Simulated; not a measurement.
**LiBr: the effect of functional**

Crystal: LiBr.

```xyz
2
Lattice="0.0000 2.7506 2.7506 2.7506 0.0000 2.7506 2.7506 2.7506 0.0000" Properties=species:S:1:pos:R:3 pbc="T T T"
Br    2.7506    2.7506    2.7506
Li    0.0000    0.0000    0.0000
```

Alike in all runs:

```yaml
Program: an electronic-structure code
Task: single point
Potentials_or_basis: all-electron PAW datasets made for the crystal
k_mesh: 6 × 6 × 6
Occupations: fermi-dirac, width 0.05 eV
Spin: no spin polarisation
```

| functional | cutoff | gap on the mesh (eV) | pressure (GPa) |
| --- | --- | --- | --- |
| PBE | 180 eV (chosen from the basis error) | 4.94 | 0.1 |
| HSE06 | 200 eV (chosen from the basis error) | 6.16 | -0.4 |
| PBE0 | 200 eV (chosen from the basis error) | ? | ? |

Problem. What does the run with functional PBE0 give?

Solution. gap on the mesh 6.84 eV; pressure -0.5 GPa.

Wall time of the runs with 2 atoms in the input: PBE single point, 1.9 s; PBE0 single point, 22 s; HSE06 single point, 22 s. They ran on one thread of Arm Neoverse V1. Each time covers all that its run computed. The hosts were shared with other jobs. The program was a development build.
